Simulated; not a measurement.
**CaP2Rh2: what changed settings do**

Aim: change settings of a sound input for CaP2Rh2 at random, sound and unsound, see how each run ends, and step back from each failure until it runs.

Program: an electronic-structure code. Level of theory: DFT PBE, scalar-relativistic, plane waves, PAW for the reference; the trials change it, as their inputs show. These are calculated values, not measurements.

1 further run of the same task is left out (set aside as unsound or not needed).

## (1) The system as given

Symmetry: I4/mmm, No. 139, tetragonal system. Conventional cell: a = 4.016 Å, b = 4.016 Å, c = 9.667 Å, α = 90.00°, β = 90.00°, γ = 90.00°. Around Ca (site symmetry 4/mmm) lie 8 P at 3.05 Å and 8 Rh at 3.14 Å. Around P (site symmetry 4mm) lie 1 P at 2.23 Å and 4 Rh at 2.39 Å and 4 Ca at 3.05 Å. Around Rh (site symmetry -4m2) lie 4 P at 2.39 Å.

Structure file:

```cif
data_structure
_symmetry_space_group_name_H-M 'P 1'
_symmetry_Int_Tables_number 1
_cell_length_a 5.6060
_cell_length_b 5.6060
_cell_length_c 5.6060
_cell_angle_alpha 138.027
_cell_angle_beta 138.027
_cell_angle_gamma 60.862
_cell_volume 77.94
loop_
_atom_site_label
_atom_site_type_symbol
_atom_site_fract_x
_atom_site_fract_y
_atom_site_fract_z
_atom_site_occupancy
Ca1 Ca 0.00000 0.00000 0.00000 1
P1 P 0.61553 0.61553 0.00000 1
P2 P 0.38447 0.38447 0.00000 1
Rh1 Rh 0.75000 0.25000 0.50000 1
Rh2 Rh 0.25000 0.75000 0.50000 1
```

The structure comes from the Materials Project (structure only); it is used as listed.

## (2) The reference input

The input, input.yaml:

```yaml
crystal:
  lattice:
    - [-2.007776695, 2.007776695, 4.8337190747]
    - [2.007776695, -2.007776695, 4.8337190747]
    - [2.007776695, 2.007776695, -4.8337190747]
  atoms:
    - { symbol: Ca, position: [0.0, 0.0, 0.0] }
    - { symbol: P, position: [0.61553446, 0.61553446, 0.0] }
    - { symbol: P, position: [0.38446554, 0.38446554, 0.0] }
    - { symbol: Rh, position: [0.75, 0.25, 0.5] }
    - { symbol: Rh, position: [0.25, 0.75, 0.5] }
basis:
  ecutwfc: 420
kpoints:
  mp_grid: { grid: [6, 6, 6] }
hamiltonian:
  xc: pbe
scf:
  occupations: { method: gaussian, width: 0.1 }
output:
  forces: true
  stress: true
  eigenvalues: true
```

It was run beforehand and gave: -3227.7740 eV/atom at zero smearing, pressure 2.51 GPa, largest force 0.025 eV/Å, no gap on the mesh, in 7 SCF cycles and 15 s.

The inputs are trials, many of them unsound on purpose. Their numbers show the effect of the settings and aren't properties of the material. Energies are extrapolated to zero smearing. Many trials also carry a cap on SCF cycles, which stays when other changes are undone.

## (3) Trial 1

input.yaml, as its differences from that of step 2:

```diff
@@ -12,9 +12,12 @@
 basis:
-  ecutwfc: 420
+  ecutwfc: 500
 kpoints:
-  mp_grid: { grid: [6, 6, 6] }
+  mp_grid: { kspacing: 1.5 }
 hamiltonian:
-  xc: pbe
+  xc: r2scan
 scf:
   occupations: { method: gaussian, width: 0.1 }
+  mixing: { beta: 0.31, preconditioner: none, globalisation: backtrack }
+  initial_density: { chi_scale: 0, normalization: atom }
+  max_iter: 72
 output:
```

Started as:

```
dft run input.yaml --threads 1 --pin off --max-ram 1331MiB --backend cpu --events-out ev --progress --plain --runs-dir out
```

Standard output, shortened:

```text
Warning: RAYON_NUM_THREADS=1 ignored (pool sized by the plan → 1); use --threads N
[...]
Pseudopotentials: kind: paw
Pseudopotential: Ca, paw, valence charge 10, recommended cutoff 500 eV (meta_gga), Ca.paw
Pseudopotential: P, paw, valence charge 5, recommended cutoff 500 eV (meta_gga), P.paw
Pseudopotential: Rh, paw, valence charge 17, recommended cutoff 500 eV (meta_gga), Rh.paw
Functional definition: r2SCAN
[...]
Crystal: 5 atoms, lattice volume = 77.942 Å³
Basis set: ecut = 500 eV, 1993 PW (Γ), exchange–correlation on 180×180×180 points (64 copies of the dense FFT grid, shifted against one another)
Bands: 33, of which v1, the nominal top of the filled ones, is band 27 counted from 1 (26 counted from 0)
Symmetry: 16 space group operations
Space group: I4/mmm (ITA 139), of the structure as read, at distance tolerance 4.3e-5 Å
k-points: 4 of 8
[...]
SCF iter   1: F=—  HF=-16176.759156 eV  |F-HF|=—  |Δ(HF+E_count)|=         —  Δρ=8.13e-2  dr2=6.18e0  dr2_τ=2.06e-1  ethr=3.10e-3  ⟨swp⟩=10.0  Hψ=668  notcnv=0
[...]
SCF iter  10: F=-16176.137670 eV  HF=-16176.137670 eV  |F-HF|=3.46e-8  |Δ(HF+E_count)|=   4.29e-7  Δρ=1.45e-5  dr2=7.42e-8  dr2_τ=5.85e-9  ethr=5.56e-11  ⟨swp⟩=10.5  Hψ=616  notcnv=0
[...]
SCF converged after 10 iterations
Stability not checked: this state was not tested for a lower state beside it, because the mixer in use, unlike msr1, does not test its closes by its own steps (another_mixer; see scf.mixing.algorithm and scf.lower_state_search)
Free energy (F): -16176.137670 eV
[...]
E sigma→0 (E₀):  -16176.123805 eV
Entropy (-TS):   -0.027729 eV (-5.546 meV/atom)
Fermi energy:    15.218010 eV
[...]
--- Forces (eV/Å), atoms counted from 1 ---
  atom   1  Ca     0.00000000     0.00000000     0.00000000
  atom   2  P      0.00000000    -0.00000000     0.08465429
  atom   3  P      0.00000000    -0.00000000    -0.08465429
  atom   4  Rh     0.00000000    -0.00000000     0.00000000
  atom   5  Rh     0.00000000     0.00000000     0.00000000
[...]
--- Stress (GPa, compression-positive) ---
       -2.497450       0.000000      -0.000000
        0.000000      -2.497450      -0.000000
        0.000000       0.000000      -2.848288
  P = ⅓ Tr σ = -2.6144 GPa (-26.144 kbar)
--- Band table (eV) ---
[...]
```

Run time: 16 s. Hardware: 1 thread of an x86-64 CPU, shared host; peak memory 0.71 GiB.

The run converges in 10 SCF iterations on 4 irreducible k-points: pressure -2.61 GPa, largest force 0.085 eV/Å, gap between the k-points 0.03 eV.

## (4) Trial 2

The input, input.yaml:

```yaml
crystal:
  lattice:
    - [-2.007776695, 2.007776695, 4.8337190747]
    - [2.007776695, -2.007776695, 4.8337190747]
    - [2.007776695, 2.007776695, -4.8337190747]
  atoms:
    - { symbol: Ca, position: [0.194, 0.763, 0.19] }
    - { symbol: P, position: [0.80953446, 1.37853446, 0.19] }
    - { symbol: P, position: [0.57846554, 1.14746554, 0.19] }
    - { symbol: Rh, position: [0.944, 1.013, 0.69] }
    - { symbol: Rh, position: [0.444, 1.513, 0.69] }
basis:
  ecutwfc: "9 Ha"
kpoints:
  mp_grid: { kspacing: 0.78 }
hamiltonian:
  xc: pbe
scf:
  occupations: { method: cold, width: "0.01 Ry" }
  n_extra_bands: 0
  max_iter: 60
output:
  forces: true
  stress: true
  eigenvalues: true
magnetization:
  magnetic_field: [0, 0, 5]
```

Started as:

```
dft run input.yaml --threads 1 --pin off --max-ram 1331MiB --backend cpu --events-out ev --progress --plain --runs-dir out
```

Standard output:

```text
Error: inconsistent input (magnetization.spin_polarized): false but per-atom `spin:`, `per_species`, `initial_magnetization`, `magnetic_field`, or `spin_locking` is set
```

Run time: 0.09 s. Hardware: 1 thread, shared host; peak memory 0.04 GiB.

The program refuses the input.

## (5) Trial 2, with the spin settings set back

input.yaml, as its differences from that of step 4:

```diff
@@ -25,3 +25 @@
   eigenvalues: true
-magnetization:
-  magnetic_field: [0, 0, 5]
```

Started as:

```
dft run input.yaml --threads 1 --pin off --max-ram 1331MiB --backend cpu --events-out ev --progress --plain --runs-dir out
```

Standard output:

```text
Error: inconsistent input (scf.n_extra_bands, scf.occupations.method): n_bands = 27 leaves no empty band above the 27 bands per channel that the deck's 54 electrons occupy, and the occupations search for the Fermi level (a smearing at a finite width, or tetrahedra): a level found among occupied bands alone can fill a metal as an insulator; raise scf.n_extra_bands until at least 28 bands are solved (omitted, it auto-derives to 33) (see scf.n_extra_bands in the input reference)
```

Run time: 0.32 s. Hardware: 1 thread, shared host; peak memory 0.08 GiB.

The program refuses the input.

## (6) Trial 2, with the band count set back

input.yaml, as its differences from that of step 5:

```diff
@@ -19,3 +19,2 @@
   occupations: { method: cold, width: "0.01 Ry" }
-  n_extra_bands: 0
   max_iter: 60
```

Started as:

```
dft run input.yaml --threads 1 --pin off --max-ram 1331MiB --backend cpu --events-out ev --progress --plain --runs-dir out
```

Standard output, shortened:

```text
Warning: basis.ecutwfc = 244.902476213892 eV is below the records' recommended 420 eV, and the density's cutoff is lower with it unless basis.ecutrho_ratio is high enough to keep the records' density cutoff: compare with a run at a higher cutoff
Warning: RAYON_NUM_THREADS=1 ignored (pool sized by the plan → 1); use --threads N
[...]
Pseudopotentials: kind: paw
Pseudopotential: Ca, paw, valence charge 10, recommended cutoff 420 eV (normal), Ca.paw
Pseudopotential: P, paw, valence charge 5, recommended cutoff 420 eV (normal), P.paw
Pseudopotential: Rh, paw, valence charge 17, recommended cutoff 420 eV (normal), Rh.paw
Functional definition: PBE
[...]
Crystal: 5 atoms, lattice volume = 77.942 Å³
Basis set: ecut = 244.902476213892 eV, 673 PW (Γ), exchange–correlation on 60×60×60 points (8 copies of the dense FFT grid, shifted against one another)
Bands: 33, of which v1, the nominal top of the filled ones, is band 27 counted from 1 (26 counted from 0)
Symmetry: 16 space group operations
[...]
SCF iter   7: F=-16134.442931 eV  HF=-16134.442931 eV  |F-HF|=4.53e-8  |Δ(HF+E_count)|=   8.91e-8  S|Δr|=    0.00e0  Δρ=1.05e-5  dr2=7.89e-8  ethr=1.85e-10  ⟨swp⟩=7.0  Hψ=926  notcnv=0
[...]
SCF converged after 7 iterations
Stability not checked: this state was not tested for a lower state beside it, because cold or Methfessel-Paxton smearing, or corrected tetrahedra, fill the levels in a way that the test cannot read (fill_not_monotonic; see scf.lower_state_search)
Free energy (F): -16134.442931 eV
[...]
E sigma→0 (E₀):  -16134.446601 eV
Entropy (-TS):   0.011010 eV (2.202 meV/atom)
Fermi energy:    15.151258 eV
[...]
--- Forces (eV/Å), atoms counted from 1 ---
  atom   1  Ca    -0.00000000     0.00000000     0.00000000
  atom   2  P      0.00000000     0.00000000    -0.71813668
  atom   3  P     -0.00000000     0.00000000     0.71813668
  atom   4  Rh     0.00000000     0.00000000     0.00000000
  atom   5  Rh     0.00000000     0.00000000     0.00000000
[...]
--- Stress (GPa, compression-positive) ---
        4.315057       0.000000       0.000000
        0.000000       4.315057      -0.000000
        0.000000       0.000000       0.522967
  P = ⅓ Tr σ = 3.0510 GPa (30.510 kbar)
--- Band table (eV; the first three rows and the last of 6) ---
[...]
```

Run time: 4.2 s. Hardware: 1 thread of an x86-64 CPU, shared host; peak memory 0.31 GiB.

The run converges in 7 SCF iterations on 6 irreducible k-points: energy 885 meV per atom above the reference, pressure 3.05 GPa, largest force 0.718 eV/Å, no gap on the mesh. It warns that the cutoff lies under the recommended one.

## (7) Trial 3

input.yaml, as its differences from that of step 2:

```diff
@@ -14,3 +14,3 @@
 kpoints:
-  mp_grid: { grid: [6, 6, 6] }
+  mp_grid: { grid: [2, 2, 2] }
 hamiltonian:
@@ -19,2 +19,3 @@
   occupations: { method: gaussian, width: 0.1 }
+  max_iter: 89
 output:
@@ -23 +24,7 @@
   eigenvalues: true
+magnetization:
+  magnetic_field: [0, 0, 5]
+md:
+  n_steps: 4
+  timestep: 1.0
+  ensemble: nvt_langevin
```

Started as:

```
dft run input.yaml --threads 1 --pin off --max-ram 1331MiB --backend cpu --events-out ev --progress --plain --runs-dir out
```

Standard output:

```text
Error: 2 input errors — fix all and re-run
  1. inconsistent input (magnetization.spin_polarized): false but per-atom `spin:`, `per_species`, `initial_magnetization`, `magnetic_field`, or `spin_locking` is set
  2. invalid value for `md.temperature`: is required — the nvt_* ensembles, npt_langevin and the maxwell_boltzmann velocity draw need a target temperature in K
```

Run time: 0.09 s. Hardware: 1 thread, shared host; peak memory 0.04 GiB.

The program refuses the input.

## (8) Trial 3, with the spin settings set back

input.yaml, as its differences from that of step 7:

```diff
@@ -24,4 +24,2 @@
   eigenvalues: true
-magnetization:
-  magnetic_field: [0, 0, 5]
 md:
```

Started as:

```
dft run input.yaml --threads 1 --pin off --max-ram 1331MiB --backend cpu --events-out ev --progress --plain --runs-dir out
```

Standard output:

```text
Error: invalid value for `md.temperature`: is required — the nvt_* ensembles, npt_langevin and the maxwell_boltzmann velocity draw need a target temperature in K
```

It took 0.05 s on 1 thread, shared host; peak memory 0.04 GiB.

The program refuses the input.

## (9) Trial 3, with the task set back

input.yaml, as its differences from that of step 8:

```diff
@@ -24,5 +24 @@
   eigenvalues: true
-md:
-  n_steps: 4
-  timestep: 1.0
-  ensemble: nvt_langevin
```

Started as:

```
dft run input.yaml --threads 1 --pin off --max-ram 1331MiB --backend cpu --events-out ev --progress --plain --runs-dir out
```

Standard output, shortened:

```text
Warning: RAYON_NUM_THREADS=1 ignored (pool sized by the plan → 1); use --threads N
[...]
Pseudopotentials: kind: paw
Pseudopotential: Ca, paw, valence charge 10, recommended cutoff 420 eV (normal), Ca.paw
Pseudopotential: P, paw, valence charge 5, recommended cutoff 420 eV (normal), P.paw
Pseudopotential: Rh, paw, valence charge 17, recommended cutoff 420 eV (normal), Rh.paw
Functional definition: PBE
[...]
Crystal: 5 atoms, lattice volume = 77.942 Å³
Basis set: ecut = 420 eV, 1509 PW (Γ), exchange–correlation on 80×80×80 points (8 copies of the dense FFT grid, shifted against one another)
Bands: 33, of which v1, the nominal top of the filled ones, is band 27 counted from 1 (26 counted from 0)
Symmetry: 16 space group operations
Space group: I4/mmm (ITA 139), of the structure as read, at distance tolerance 4.3e-5 Å
k-points: 4 of 8
[...]
SCF iter   1: F=—  HF=-16139.134594 eV  |F-HF|=—  |Δ(HF+E_count)|=         —  Δρ=1.10e-2  dr2=4.28e-2  ethr=1.77e-3  ⟨swp⟩=8.5  Hψ=592  notcnv=0
[...]
SCF iter   8: F=-16139.126727 eV  HF=-16139.126727 eV  |F-HF|=1.28e-8  |Δ(HF+E_count)|=   5.37e-8  Δρ=4.67e-6  dr2=2.17e-8  ethr=1.85e-10  ⟨swp⟩=13.0  Hψ=578  notcnv=0
[...]
SCF converged after 8 iterations
Free energy (F): -16139.126727 eV
[...]
E sigma→0 (E₀):  -16139.112995 eV
Entropy (-TS):   -0.027464 eV (-5.493 meV/atom)
Fermi energy:    15.235039 eV
[...]
--- Forces (eV/Å), atoms counted from 1 ---
  atom   1  Ca     0.00000000     0.00000000     0.00000000
  atom   2  P      0.00000000    -0.00000000     0.00664241
  atom   3  P      0.00000000    -0.00000000    -0.00664241
  atom   4  Rh     0.00000000     0.00000000     0.00000000
  atom   5  Rh    -0.00000000    -0.00000000     0.00000000
[...]
--- Stress (GPa, compression-positive) ---
        0.512154       0.000000       0.000000
        0.000000       0.512154      -0.000000
        0.000000      -0.000000      -0.286045
  P = ⅓ Tr σ = 0.2461 GPa (2.461 kbar)
--- Band table (eV) ---
[...]
```

Run time: 5.2 s. Hardware: 1 thread of an x86-64 CPU, shared host; peak memory 0.35 GiB.

The run converges in 8 SCF iterations on 4 irreducible k-points: energy 48.6 meV per atom below the reference, pressure 0.25 GPa, largest force 0.007 eV/Å, gap between the k-points 0.03 eV.

## (10) Trial 4

input.yaml, as its differences from that of step 2:

```diff
@@ -14,5 +14,6 @@
 kpoints:
-  mp_grid: { grid: [6, 6, 6] }
+  mp_grid: { grid: [2, 2, 2] }
 hamiltonian:
   xc: pbe
+  hubbard: { sites: [{ species: Rh, l: d, u_eff: 5.1 }] }
 scf:
```

Started as:

```
dft run input.yaml --threads 1 --pin off --max-ram 1331MiB --backend cpu --events-out ev --progress --plain --runs-dir out
```

Standard output, shortened:

```text
[...]
SCF converged after 10 iterations
Free energy (F): -16132.977313 eV
[...]
E sigma→0 (E₀):  -16132.965065 eV
Entropy (-TS):   -0.024495 eV (-4.899 meV/atom)
Fermi energy:    14.498566 eV
[...]
--- Forces (eV/Å), atoms counted from 1 ---
  atom   1  Ca     0.00000000    -0.00000000     0.00000000
  atom   2  P      0.00000000     0.00000000    -0.15583222
  atom   3  P      0.00000000    -0.00000000     0.15583222
  atom   4  Rh     0.00000000     0.00000000     0.00000000
  atom   5  Rh     0.00000000     0.00000000     0.00000000
[...]
--- Stress (GPa, compression-positive) ---
        0.377529       0.000000       0.000000
        0.000000       0.377529      -0.000000
        0.000000      -0.000000      -2.503341
  P = ⅓ Tr σ = -0.5828 GPa (-5.828 kbar)
--- Band table (eV) ---
[...]
Occupation matrices written to <dir>
```

Wall time 9.3 s (1 thread of an x86-64 CPU, shared host); peak memory 0.36 GiB.

The run converges in 10 SCF iterations on 4 irreducible k-points: pressure -0.58 GPa, largest force 0.156 eV/Å, gap between the k-points 0.08 eV. Under a U the state reached may not be the lowest.

## (11) Trial 5

input.yaml, as its differences from that of step 2:

```diff
@@ -12,3 +12,4 @@
 basis:
-  ecutwfc: 420
+  ecutwfc: 55.0
+  precision: f64
 kpoints:
@@ -17,4 +18,6 @@
   xc: pbe
+  pseudopotentials: { kind: gth }
 scf:
   occupations: { method: gaussian, width: 0.1 }
+  max_iter: 98
 output:
@@ -23 +26,5 @@
   eigenvalues: true
+magnetization:
+  spin_polarized: true
+  initial_magnetization: 6.0
+  spin_locking: { lock_magnetization: hard }
```

Started as:

```
dft run input.yaml --threads 1 --pin off --max-ram 1331MiB --backend cpu --events-out ev --progress --plain --runs-dir out
```

Standard output:

```text
Error: YAML parse error: error: line 19 column 29: unknown variant `gth`, expected one of nc, nc_fr, paw, paw_fr, all_electron
  --> <input>:19:29
   |
17 | hamiltonian:
18 |   xc: pbe
19 |   pseudopotentials: { kind: gth }
   |                             ^ unknown variant `gth`, expected one of nc, nc_fr, paw, paw_fr, all_electron
20 | scf:
21 |   occupations: { method: gaussian, width: 0.1 }
   |
```

It took 0.04 s on 1 thread, shared host; peak memory 0.04 GiB.

The program refuses the input.

## (12) Trial 5, with the potentials set back

input.yaml, as its differences from that of step 11:

```diff
@@ -18,3 +18,2 @@
   xc: pbe
-  pseudopotentials: { kind: gth }
 scf:
```

Started as:

```
dft run input.yaml --threads 1 --pin off --max-ram 1331MiB --backend cpu --events-out ev --progress --plain --runs-dir out
```

Standard output, shortened:

```text
Warning: basis.ecutwfc = 55 eV is below the records' recommended 420 eV, and the density's cutoff is lower with it unless basis.ecutrho_ratio is high enough to keep the records' density cutoff: compare with a run at a higher cutoff
Warning: output.stress: scf.convergence.dr2_threshold = 1e-7 eV (the SCF's general default) is looser than the 5e-10 eV advised for a printed stress (1e-10 eV for each atom of the cell: 5). What an SCF threshold leaves in a stress goes as its square root, and in the free energy as the [...]
Warning: RAYON_NUM_THREADS=1 ignored (pool sized by the plan → 1); use --threads N
[...]
Pseudopotentials: kind: paw
Pseudopotential: Ca, paw, valence charge 10, recommended cutoff 420 eV (normal), Ca.paw
Pseudopotential: P, paw, valence charge 5, recommended cutoff 420 eV (normal), P.paw
Pseudopotential: Rh, paw, valence charge 17, recommended cutoff 420 eV (normal), Rh.paw
Functional definition: PBE
[...]
Crystal: 5 atoms, lattice volume = 77.942 Å³
Basis set: ecut = 55 eV, 77 PW (Γ), exchange–correlation on 30×30×30 points (8 copies of the dense FFT grid, shifted against one another)
[...]
Magnetization: 6.0000 μB (30.0000 up, 24.0000 down)
Absolute magnetization: 6.0000 μB (∫|ρ↑−ρ↓|, with the PAW one-centre terms)
Spin contamination: 0.0050 ħ² per cell (⟨S²⟩ above its minimum at these occupations)
Per-site moments (μB) at R_I (Å): [(0.37386172517219723, 1.258621918245844), (0.513772634876869, 0.9214608530938211), (0.513772634876869, 0.9214608530938211), (0.28523658643499106, 0.9866431087098736), (0.28523658643499106, 0.9866431087098736)]
Free energy (F): -14589.500454 eV
[...]
E sigma→0 (E₀):  -14589.494776 eV
Entropy (-TS):   -0.011355 eV (-2.271 meV/atom)
Fermi energy:    24.875629 (↑ 27.925675, ↓ 21.825583) eV
[...]
--- Forces (eV/Å), atoms counted from 1 ---
  atom   1  Ca    -0.00000000     0.00000000     0.00000000
  atom   2  P     -0.00000000    -0.00000000     6.31766501
  atom   3  P      0.00000000    -0.00000000    -6.31766501
  atom   4  Rh     0.00000000     0.00000000     0.00000000
  atom   5  Rh     0.00000000     0.00000000     0.00000000
[...]
--- Stress (GPa, compression-positive) ---
    -2846.817081       0.000000       0.000000
        0.000000   -2846.817081      -0.000000
        0.000000       0.000000   -2850.319644
  P = ⅓ Tr σ = -2847.9846 GPa (-28479.846 kbar)
--- Band table (eV; the first three rows and the last of 60) ---
[...]
```

It took 17 s on 1 thread of an x86-64 CPU, shared host; peak memory 0.31 GiB.

The run converges in 18 SCF iterations on 30 irreducible k-points: energy 310 eV per atom above the reference, pressure -2848 GPa, largest force 6.318 eV/Å, no gap on the mesh, cell moment 6.00 μB. It warns that the cutoff lies under the recommended one.

## (13) Summary of the trials

| trial | keys drawn | first outcome | set back | last run, energy against the reference (per atom) | its CPU time |
| --- | --- | --- | --- | --- | --- |
| 1 | the k-points, the mixing, the functional | converged | none | n/a | 13 s |
| 2 | the band count, the structure, the wavefunction cutoff, the k-points, the occupations, the spin settings | refused | the spin settings, the band count | 885 meV | 2.3 s |
| 3 | the k-points, the spin settings, the task | refused | the spin settings, the task | -48.6 meV | 3 s |
| 4 | the Hubbard term, the k-points | converged | none | n/a | 6.3 s |
| 5 | the wavefunction cutoff, the potentials, the spin settings, the grid and accuracy keys | refused | the potentials | 310 eV | 9.7 s |

Of the 5 drawn inputs in this table 2 converged at once. The first thing set back was most often the spin settings. Energies (at zero smearing) are compared only where functional, U, dispersion, potentials, charge, fields and number of atoms are the reference's. Settings here are deliberately varied, not converged.
